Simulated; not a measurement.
CdPd (P4/mmm); total moment held at 0.5 μB.

```xyz
2
Lattice="3.0276 0.0000 0.0000 0.0000 3.0276 0.0000 0.0000 0.0000 3.6310" Properties=species:S:1:pos:R:3 pbc="T T T"
Cd    0.0000    0.0000    0.0000
Pd    1.5138    1.5138    1.8155
```

The source of the geometry is a structure as deposited in COD; atoms and cell stay fixed.

Settings: PBE, 13×13×11 k mesh, Fermi–Dirac smearing of 0.05 eV. LAPW is all-electron LAPW. Site moments are integrated in spheres about the atoms. Start moments (μB): Pd2 0.5.

Iteration by iteration:

```json
{"iteration": "1", "Harris–Foulkes energy less the last (meV)": "-1175.376", "density residual (eV)": "9.0e-01", "M (μB)": "0.5000", "∫|m| (μB)": "0.5001"}
{"iteration": "2", "Harris–Foulkes energy less the last (meV)": "-62.942", "density residual (eV)": "5.8e-02", "M (μB)": "0.5000", "∫|m| (μB)": "0.5001"}
{"iteration": "3", "Harris–Foulkes energy less the last (meV)": "-10.892", "density residual (eV)": "3.7e-02", "M (μB)": "0.5000", "∫|m| (μB)": "0.5001"}
{"iteration": "4", "Harris–Foulkes energy less the last (meV)": "-0.695", "density residual (eV)": "1.1e-02", "M (μB)": "0.5000", "∫|m| (μB)": "0.5001"}
{"iteration": "5", "Harris–Foulkes energy less the last (meV)": "0.539", "density residual (eV)": "2.9e-03", "M (μB)": "0.5000", "∫|m| (μB)": "0.5001"}
{"iteration": "6", "Harris–Foulkes energy less the last (meV)": "-0.049", "density residual (eV)": "3.4e-04", "M (μB)": "0.5000", "∫|m| (μB)": "0.5001"}
{"iteration": "7", "Harris–Foulkes energy less the last (meV)": "-0.003", "density residual (eV)": "4.4e-05", "M (μB)": "0.5000", "∫|m| (μB)": "0.5001"}
{"iteration": "8", "Harris–Foulkes energy less the last (meV)": "0.000", "density residual (eV)": "6.0e-07", "M (μB)": "0.5000", "∫|m| (μB)": "0.5001"}
{"iteration": "9", "Harris–Foulkes energy less the last (meV)": "0.000", "density residual (eV)": "2.3e-07", "M (μB)": "0.5000", "∫|m| (μB)": "0.5001"}
{"iteration": "10", "Harris–Foulkes energy less the last (meV)": "0.000", "density residual (eV)": "4.0e-08", "M (μB)": "0.5000", "∫|m| (μB)": "0.5001"}
```

Site moments (μB): Cd1 0.10, Pd2 0.30. Cell moment 0.50 μB.

The runs typed with the search for lower states off end where their start leads. None of this fixes the real material's magnetic order: only patterns that fit the cell were computed, at zero temperature, with a functional that can overstate moments.

The run behind this (2 atoms in its input) took 86 s (wall time) on one thread of Arm Neoverse V1, with a peak memory of 1 GiB. Launch command: `dft run input.yaml --threads 1 --pin off --max-ram 3072MiB --backend cpu --events-out ev --progress --plain --runs-dir out`. The host was shared, and the program was a development build.
